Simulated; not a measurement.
# SrMn2P2 (P-3m1): a series of runs

One crystal, SrMn2P2, is run at these levels: BLYP, PBE; tasks: relaxation of cell and atoms, single point.

Program: an electronic-structure code. These are calculated values, not measurements. Logs are shortened: lines on timing, memory, paths and dates and some standing lists are left out, and cuts for length are marked.

**The experiment to reproduce.**

From “First-order transitions at the Neel temperatures of trigonal SrMn2P2 and CaMn2P2 single crystals containing corrugated-honeycomb Mn sublattices”, 2021, arxiv:2105.02394, for a bulk crystal of SrMn2P2: band gap 0.124 ± 0.003 eV (from transport).

The runs below are set against these values where they give the same quantity.

**1. Starting point**

The structure is trigonal, space group P-3m1 (No. 164). The conventional cell has a = 3.852 Å, b = 3.852 Å, c = 7.126 Å, α = 90.00°, β = 90.00°, γ = 120.00°. Sr (site symmetry -3m) has 6 P at 3.06 Å as nearest neighbours. Mn (site symmetry 3m) has 4 P at 2.27 to 2.32 Å as nearest neighbours. Around P (site symmetry 3m) lie 4 Mn at 2.27 to 2.32 Å.

The cell is a database's computed one.

**2. Relaxation of cell and atoms, BLYP, collinear spin, ferromagnetic start**

The input, input.yaml:

```yaml
crystal:
  lattice:
    - [3.8517263772, 0.0, 0.0]
    - [-1.9258631886, 3.3356928911, 0.0]
    - [0.0, 0.0, 7.125747]
  atoms:
    - { symbol: Sr, position: [0.0, 0.0, 0.0] }
    - { symbol: Mn, position: [0.3333333333, 0.6666666667, 0.612226], spin: 4.0 }
    - { symbol: Mn, position: [0.6666666667, 0.3333333333, 0.387774], spin: 4.0 }
    - { symbol: P, position: [0.3333333333, 0.6666666667, 0.294059] }
    - { symbol: P, position: [0.6666666667, 0.3333333333, 0.705941] }
hamiltonian:
  xc: blyp
  pseudopotentials: { kind: paw }
magnetization:
  spin_polarized: true
kpoints:
  mp_grid: { grid: [8, 8, 4] }
scf:
  occupations: { method: fermi_dirac, width: 0.05 }
output:
  forces: true
  stress: true
  write_density: true
  write_potential: true
  elf: true
  volumetric_format: npy
relax:
  f_tol: 0.01
  max_steps: 40
  cell: { stress_tol: 0.05 }
```

Potentials or basis: built-in PAW.

Launch:

```bash
> dft run input.yaml --threads 2 --pin off --max-ram 5632MiB --backend cpu --events-out ev --progress --plain --runs-dir out
```

Output:

```text
Warning: RAYON_NUM_THREADS=2 ignored (pool sized by the plan → 2); use --threads N
Engine: dft, x86_64-unknown-linux-gnu
Pseudopotentials: kind: paw
Pseudopotential: Sr, paw, valence charge 10, recommended cutoff 420 eV (normal), Sr.paw
Pseudopotential: Mn, paw, valence charge 15, recommended cutoff 420 eV (normal), Mn.paw
Pseudopotential: P, paw, valence charge 5, recommended cutoff 420 eV (normal), P.paw
Functional definition: BLYP
  parameter beta = 0.0042
  parameter a = 0.04918
  parameter b = 0.132
  parameter c = 0.2533
  parameter d = 0.349
  exchange = b88_x(beta = beta)
  correlation = lyp_c(a = a, b = b, c = c, d = d)
Crystal: 5 atoms, lattice volume = 91.553 Å³
Basis set: ecut = 420 eV, 1811 PW (Γ), exchange–correlation on 54×54×96 points (8 copies of the dense FFT grid, shifted against one another)
Bands: 35, of which v1, the nominal top of the filled ones, is band 25 counted from 1 (24 counted from 0)
Symmetry: 12 space group operations
Space group: P-3m1 (ITA 164), of the structure as read, at distance tolerance 4.5e-5 Å
Magnetic group: BNS 164.85 (UNI 1315), of the structure as read, at distance tolerance 4.5e-5 Å
k-points: 35 of 256
Non-local potential: Sr, projectors of the file, l = 0: 3, l = 1: 2, l = 2: 2
Non-local potential: Mn, projectors of the file, l = 0: 3, l = 1: 2, l = 2: 3, l = 3: 1
Non-local potential: P, projectors of the file, l = 0: 2, l = 1: 2, l = 2: 2
PAW form: soft (Blöchl's): semilocal exchange-correlation on the pseudo side does not see the compensation charge
PAW frozen core: Sr, regenerated for the run's functional, and the local potential with it (the file was generated under x = pbe(κ = 0.804, μ = 0.2195149727645171), c = pbe(β = 0.06672455060314922))
PAW frozen core: Mn, regenerated for the run's functional, and the local potential with it (the file was generated under x = pbe(κ = 0.804, μ = 0.2195149727645171), c = pbe(β = 0.06672455060314922))
PAW frozen core: P, regenerated for the run's functional, and the local potential with it (the file was generated under x = pbe(κ = 0.804, μ = 0.2195149727645171), c = pbe(β = 0.06672455060314922))
PAW one-centre angular grid: Sr, 110 points (default); XC on 64 Gauss nodes
PAW one-centre angular grid: Mn, 590 points (default); XC on 64 Gauss nodes
PAW one-centre angular grid: P, 110 points (default); XC on 64 Gauss nodes
Initial density: superposition of atomic densities (chi_scale 0.1, normalization cell, long waves kept (reshape's long-wave potential 0.15 eV rms))
Starting moments: Σ|m| = 8 μB on 2 of 5 sites
Initial wavefunctions: pseudopotential atomic-orbital guess
Functional: x = b88, c = lyp
SCF iter   1: F=—  HF=-12890.739592 eV  |F-HF|=—  |Δ(HF+E_count)|=         —  Δρ=4.48e-2 (↑4.48e-2 ↓2.02e-2)  dr2=8.52e0  dr2_m=4.56e-1  M=6.754 μB ∫|m|=7.215 μB  β_m=0.30  ethr=3.10e-3  ⟨swp⟩=9.6  Hψ=13428  notcnv=0  defer=3
Mixer restart at iter 1: flushing history
preconditioner: auto → Kerker (q_TF=auto, 2.467 Å⁻¹)  [metal: Δε(μ)=0.010 eV  Ē_g=9.813 eV  σ=0.050 eV  W_gap=0.05  n_scr=22 (ndim 8)  ℏωp=22.0 eV  f_vac=0.000  D(μ)=6.35/eV (n_scr^D=68)]
spin=Collinear: Kerker preconditioning applied to the charge; magnetization (m = ρ↑ − ρ↓) channel mixes plain (no charge-response kernel on spin).
SCF iter   2: F=—  HF=-12889.720548 eV  |F-HF|=—  |Δ(HF+E_count)|=    1.02e0  Δρ=2.29e-2 (↑2.29e-2 ↓2.12e-2)  dr2=3.27e0  dr2_m=2.45e-1  M=6.595 μB ∫|m|=7.080 μB  β_m=0.46  ethr=3.10e-3  ⟨swp⟩=2.7  Hψ=3907  notcnv=0  defer=176
SCF iter   3: F=—  HF=-12890.309221 eV  |F-HF|=—  |Δ(HF+E_count)|=   5.89e-1  Δρ=2.52e-2 (↑1.77e-2 ↓2.52e-2)  dr2=5.44e-1  dr2_m=3.38e-1  M=5.960 μB ∫|m|=6.545 μB  β_m=0.69  ethr=3.10e-3  ⟨swp⟩=3.5  Hψ=4085  notcnv=0  defer=176
SCF iter   4: F=—  HF=-12891.125336 eV  |F-HF|=—  |Δ(HF+E_count)|=   8.16e-1  Δρ=2.18e-2 (↑1.47e-2 ↓2.18e-2)  dr2=2.31e-1  dr2_m=2.60e-1  M=5.284 μB ∫|m|=5.960 μB  β_m=0.59  ethr=1.09e-3  ⟨swp⟩=2.8  Hψ=3749  notcnv=0  defer=175
SCF iter   5: F=—  HF=-12891.644473 eV  |F-HF|=—  |Δ(HF+E_count)|=         —  Δρ=3.50e-2 (↑3.50e-2 ↓2.33e-2)  dr2=1.20e-1  dr2_m=7.00e-1  M=4.180 μB ∫|m|=4.773 μB  β_m=0.85  ethr=4.63e-4  ⟨swp⟩=3.0  Hψ=4245  notcnv=0  defer=180
Mixer restart at iter 5: flushing history
[... 75 lines left out ...]
SCF iter   6: F=—  HF=-12891.591715 eV  |F-HF|=—  |Δ(HF+E_count)|=   4.23e-7  Δρ=2.34e-6 (↑2.33e-6 ↓2.34e-6)  dr2=2.80e-8  dr2_m=1.74e-10  M=4.600 μB ∫|m|=5.158 μB  β_m=0.74  ethr=1.20e-10  ⟨swp⟩=2.8  Hψ=4606  notcnv=0
SCF iter   7: F=—  HF=-12891.591715 eV  |F-HF|=—  |Δ(HF+E_count)|=   8.24e-8  Δρ=1.30e-6 (↑1.13e-6 ↓1.30e-6)  dr2=7.57e-9  dr2_m=4.92e-11  M=4.600 μB ∫|m|=5.158 μB  β_m=0.87  ethr=5.60e-11  ⟨swp⟩=2.3  Hψ=3612  notcnv=0
SCF iter   8: F=—  HF=-12891.591715 eV  |F-HF|=—  |Δ(HF+E_count)|=   7.51e-9  Δρ=3.71e-7 (↑3.71e-7 ↓3.32e-7)  dr2=6.15e-10  dr2_m=2.65e-12  M=4.600 μB ∫|m|=5.158 μB  β_m=0.94  ethr=1.51e-11  ⟨swp⟩=2.2  Hψ=3554  notcnv=0
SCF iter   9: F=—  HF=-12891.591715 eV  |F-HF|=—  |Δ(HF+E_count)|=   3.91e-9  Δρ=6.56e-8 (↑6.16e-8 ↓6.56e-8)  dr2=2.03e-11  dr2_m=1.38e-13  M=4.600 μB ∫|m|=5.158 μB  β_m=0.97  ethr=1.23e-12  ⟨swp⟩=3.0  Hψ=4396  notcnv=0
SCF iter  10: F=—  HF=-12891.591715 eV  |F-HF|=—  |Δ(HF+E_count)|=  1.46e-11  Δρ=1.05e-7 (↑1.05e-7 ↓4.13e-8)  dr2=2.34e-11  dr2_m=9.56e-13  M=4.600 μB ∫|m|=5.158 μB  β_m=0.97  ethr=1.00e-12  ⟨swp⟩=2.1  Hψ=3070  notcnv=0
SCF iter  11: F=-12891.591715 eV  HF=-12891.591715 eV  |F-HF|=7.28e-12  |Δ(HF+E_count)|=  1.46e-11  Δρ=4.86e-8 (↑4.86e-8 ↓3.27e-8)  dr2=8.06e-12  dr2_m=6.18e-14  M=4.600 μB ∫|m|=5.158 μB  ethr=1.00e-12  ⟨swp⟩=6.5  Hψ=12111  notcnv=0
SCF 5 converged in 11 iterations: F = -12891.591715 eV  dr2 = 8.06e-12
relax step   5: F+E_penalty+E_count = -12891.59171492 eV  Δ(F+E_penalty+E_count) = -1.094e-3 eV  max|allowed force component| = 1.617e-3 eV/Å  Δτ_max = 0.0000 Å  P = +0.043 GPa  Ω = 96.690 Å³  stress off target by 4.85e-2 GPa  SCF on the basis re-selected at this cell (its energy is not comparable with the rows above)  (11 SCF iters)
basis re-selected at this cell: Δ(F+E_penalty+E_count) = -1.094e-3 eV, ΔP = +0.022 GPa vs the last step (what re-selecting the basis moved, of the pressure what is left beyond the Pulay correction that the steps carried, after the strain that the cell walked since its last selection, with what the two solves' SCF thresholds leave and, on support functions, any second-order correction that the steps lacked; it is no measure of the basis error at this ecutwfc). The dense FFT grid was sized anew with the basis: this SCF ran on 27×27×50 points, the steps before it on 27×27×48, so part of this shift can come from that change (see relax.cell in the input reference). This SCF's stress stands 4.85e-2 GPa from its target on what of the cell is left free (relax.cell.stress_tol is 5.00e-2 GPa) and its largest allowed force component is 1.62e-3 eV/Å (relax.f_tol is 1.00e-2 eV/Å): within both
SCF converged after 11 iterations
Magnetization: 4.5997 μB (27.2998 up, 22.7002 down)
Absolute magnetization: 5.1586 μB (∫|ρ↑−ρ↓|, with the PAW one-centre terms)
Spin contamination: 0.1664 ħ² per cell (⟨S²⟩ above its minimum at these occupations)
Per-site moments (μB) at R_I (Å): [(0.0057864636351810375, 1.279667405738285), (2.1871364737396597, 0.9486156267531289), (2.1871364737396597, 0.9486156267531282), (-0.08856128155173214, 0.9486156267531289), (-0.08856128155173185, 0.9486156267531282)]
Free energy (F): -12891.591715 eV
Harris-Foulkes:  -12891.591715 eV  (|F-HF|=7.28e-12)
Internal energy: -12891.562759 eV  (E = F + TS)
E sigma→0 (E₀):  -12891.577237 eV
Entropy (-TS):   -0.028956 eV (-5.791 meV/atom)
Fermi energy:    10.715017 eV
--- Per-component energies (eV) ---
  E_band       = -620.881935
  E_kinetic    = 1002.611006
  E_local      = -6498.501278  (includes V_loc(G=0)·N_el)
  E_nonlocal   = 756.439326
  E_hartree    = 2670.175954
  E_xc         = -517.835617
  E_vxc        = -564.839414  (∫ρ·V_xc dr)
  E_paw        = -6480.101094  (= ΣΔE_a)
  E_vpaw       = -656.943190  (= ΣTr[D̂ρ^β])
  E_aug_tail   = -0.000014  (compensation charges beyond the density's cutoff)
  E_ewald      = -3824.483491
  E_core_change = 0.132449  (= ΣΔE_core)
  E_smearing   = -0.028956  (= −TS)
  E_closure    = 0.000000  (closes the sum)
  Σ components = -12891.591715   (vs F -12891.591715, Δ=0.00e0)
--- Forces (eV/Å), atoms counted from 1 ---
  atom   1  Sr     0.00000000     0.00000000     0.00000000
  atom   2  Mn     0.00000000     0.00000000     0.00161737
  atom   3  Mn     0.00000000    -0.00000000    -0.00161737
  atom   4  P     -0.00000000     0.00000000    -0.00038563
  atom   5  P      0.00000000    -0.00000000     0.00038563
  max |Σ_I F_I| component: 2.31e-18 eV/Å
--- Stress (GPa, compression-positive) ---
        0.048457      -0.000000       0.000000
        0.000000       0.048457      -0.000000
        0.000000      -0.000000       0.031050
  P = ⅓ Tr σ = 0.0427 GPa (0.427 kbar)
--- Band table (eV; the first three rows and the last of 70) ---
  k-point 0 ↑: bands = ["-69.2851", "-69.2681", "-38.2003", "-38.2003", "-38.1522", "-38.1522", "-38.0220", "-37.9744", "-24.6679", "-6.7687", "-6.5799", "-6.5799", "-0.8485", "0.4057", "6.0204", "6.9720", "6.9720", "7.0162", "7.2187", "7.2187", "8.8748", "8.8748", "9.3280", "9.8372", "9.8372", "11.8689", "11.8689", "12.2587", "12.7498", "13.0337", "13.0337", "14.0948", "14.6440", "14.6440", "14.8403"]
  k-point 1 ↑: bands = ["-69.2851", "-69.2681", "-38.2003", "-38.2003", "-38.1522", "-38.1522", "-38.0220", "-37.9744", "-24.6679", "-6.7715", "-6.5799", "-6.5799", "-0.7301", "0.2462", "6.0875", "6.9397", "6.9397", "7.0884", "7.2522", "7.2522", "8.9065", "8.9065", "9.3293", "9.8074", "9.8074", "11.4128", "11.9513", "11.9513", "12.7238", "12.7238", "13.6970", "14.3232", "14.6514", "14.6514", "14.7559"]
  k-point 2 ↑: bands = ["-69.2851", "-69.2681", "-38.2003", "-38.2003", "-38.1522", "-38.1522", "-38.0220", "-37.9744", "-24.6679", "-6.7742", "-6.5799", "-6.5799", "-0.5573", "0.0337", "6.1494", "6.9132", "6.9132", "7.1715", "7.2800", "7.2800", "8.9394", "8.9394", "9.3359", "9.7768", "9.7768", "10.9769", "12.1280", "12.1280", "12.3750", "12.3750", "14.0272", "14.6002", "14.6181", "14.6181", "14.9864"]
  k-point 34 ↓: bands = ["-66.7825", "-66.7799", "-35.8134", "-35.8070", "-35.6811", "-35.6417", "-35.6318", "-35.6085", "-24.6322", "-6.8943", "-6.7855", "-6.6496", "0.4093", "0.6058", "6.3680", "6.4778", "7.3339", "7.3891", "7.9926", "8.0650", "9.8497", "10.2739", "10.5680", "10.6665", "11.3068", "11.7048", "11.7826", "12.2994", "12.5166", "13.1651", "14.0488", "14.6644", "16.2749", "16.6448", "17.1417"]
--- Relaxed structure (4 steps of the walk, 4 accepted, 1 SCFs on fresh bases) ---
  F+E_penalty+E_count = -12891.59171492 eV   max|allowed force component| = 1.617e-3 eV/Å   (the final SCF, on the basis selected at the relaxed cell)
  cell:  # Å, volume = 96.6899 Å³
    - [3.9395660802911574, 0.0, 0.0]
    - [-1.9697830401455787, 3.411764305419628, -4.846350648532726e-33]
    - [0.0, -1.0352832146797605e-32, 7.193719392261456]
  atoms:
    - { symbol: Sr, position: [1.4030370634424382e-34, -6.940471928632354e-35, -1.9475555065054174e-19] }
    - { symbol: Mn, position: [0.33333333333333337, 0.6666666666666667, 0.6129334731177684] }
    - { symbol: Mn, position: [0.6666666666666666, 0.33333333333333337, 0.38706652688223175] }
    - { symbol: P, position: [0.33333333333333337, 0.6666666666666667, 0.29325541490102797] }
    - { symbol: P, position: [0.6666666666666666, 0.33333333333333337, 0.7067445850989719] }
```

Wall time 47 s (2 threads of Intel Xeon Platinum 8259CL at 2.50GHz (Skylake/Cascade Lake), shared host); peak memory 0.59 GiB.

What came out:

* Free energy: -12891.5917 eV
* Relaxed volume: 19.34 Å³/atom
* Relaxed cell: a = 3.940 Å, b = 3.940 Å, c = 7.194 Å, α = 90.00°, β = 90.00°, γ = 120.00°
* Space group after relaxing (to 0.05 Å): P-3m1 (No. 164)
* Energy gained by relaxing: 13.0 meV/atom
* Ionic steps: 5
* Pressure after relaxing: 0.0 GPa
* Band gap on the k mesh: none (metal or under the smearing width)
* Net moment: 4.60 μB per cell
* Absolute moment: 5.16 μB per cell
* Site moments: Sr +0.01; Mn +2.19; P -0.09 μB

The path:
```csv
step,energy change (eV),largest force (eV/Å),volume (Å³)
1,0.0000,0.1920,91.55
2,-0.0409,0.3521,95.51
3,-0.0635,0.0545,96.41
4,-0.0641,0.0016,96.69
5,-0.0652,0.0016,96.69
```

Final structure:
```yaml
crystal:
  lattice:
    - [3.93957, 0.00000, 0.00000]
    - [-1.96978, 3.41176, 0.00000]
    - [0.00000, 0.00000, 7.19372]
  atoms:
    - { symbol: Sr, position: [0.00000, 0.00000, 0.00000] }
    - { symbol: Mn, position: [0.33333, 0.66667, 0.61293] }
    - { symbol: Mn, position: [0.66667, 0.33333, 0.38707] }
    - { symbol: P, position: [0.33333, 0.66667, 0.29326] }
    - { symbol: P, position: [0.66667, 0.33333, 0.70674] }
```

Caveat: the plane-wave basis is chosen anew once the cell has moved, so the energies of steps on either side of that aren't comparable; only a ferromagnetic start was run, and an antiferromagnetic order may lie lower in energy; the PAW data sets come from PBE, with cores solved anew for the run's functional, which leaves a small shift of forces and pressure.

**3. Single point, PBE, collinear spin, ferromagnetic start**

Edit input.yaml of step 2 so:

```diff
@@ -12,3 +12,3 @@
 hamiltonian:
-  xc: blyp
+  xc: pbe
   pseudopotentials: { kind: paw }
@@ -19,3 +19,3 @@
 scf:
-  occupations: { method: fermi_dirac, width: 0.05 }
+  occupations: { method: gaussian, width: 0.012 }
 output:
@@ -23,9 +23,2 @@
   stress: true
-  write_density: true
-  write_potential: true
-  elf: true
-  volumetric_format: npy
-relax:
-  f_tol: 0.01
-  max_steps: 40
-  cell: { stress_tol: 0.05 }
+  eigenvalues: true
```

Potentials or basis: built-in PAW.

Launch:

```bash
> dft run input.yaml --threads 2 --pin off --max-ram 5632MiB --backend cpu --events-out ev --progress --plain --runs-dir out
```

It took 12 s on 2 threads of Intel Xeon Platinum 8259CL at 2.50GHz (Skylake/Cascade Lake), shared host; peak memory 0.56 GiB.

Results (log left out):

```yaml
Free_energy: -12856.4600 eV
Pressure: -0.4 GPa
Largest_force: 0.077 eV/Å
Band_gap_on_the_k_mesh: none (metal or under the smearing width)
Net_moment: 4.18 μB per cell
Absolute_moment: 4.74 μB per cell
Site_moments: Sr +0.00; Mn +1.99; P -0.09 μB
```

Forces in eV/Å, atoms in the order of the input:
```
Sr   0.000  0.000  0.000
Mn   0.000  0.000 -0.077
Mn   0.000  0.000  0.077
P    0.000  0.000 -0.004
P    0.000  0.000  0.004
```

Stress tensor (GPa, compression positive):
```
-0.44  0.00  0.00
 0.00 -0.44  0.00
 0.00  0.00 -0.35
```

Levels at points of the mesh, in eV from the Fermi level:
Spin up:
```
             k point  band 24  band 25  band 26  band 27  band 28  band 29  band 30  band 31
  (0.00, 0.00, 0.00)    -0.84    -0.84     1.35     1.35     1.41     2.20     2.59     2.59
 (0.00, 0.00, -0.50)    -0.90    -0.90     0.17     1.58     1.58     1.92     1.92     3.57
 (0.00, -0.50, 0.00)    -1.42    -1.00    -0.90    -0.82    -0.74     0.02     1.42     2.96
(0.00, -0.50, -0.50)    -1.66    -1.00    -0.98    -0.93    -0.54     0.84     1.84     1.97
```
Spin down:
```tsv
k point	band 19	band 20	band 21	band 22	band 23	band 24	band 25	band 26	band 27	band 28
(0.00, 0.00, 0.00)	-2.88	-2.88	-0.59	-0.59	0.52	0.89	0.89	1.70	2.54	2.54
(0.00, 0.00, -0.50)	-2.77	-2.77	-0.45	-0.45	0.73	0.73	0.73	0.92	2.23	2.23
(0.00, -0.50, 0.00)	-2.68	-2.40	-1.11	-0.81	-0.29	0.32	0.38	0.77	0.99	1.03
(0.00, -0.50, -0.50)	-2.61	-2.60	-0.91	-0.68	-0.41	-0.08	0.68	0.77	1.04	1.13
```

Caveat: only a ferromagnetic start was run, and an antiferromagnetic order may lie lower in energy.

[end of part 1 of 2]
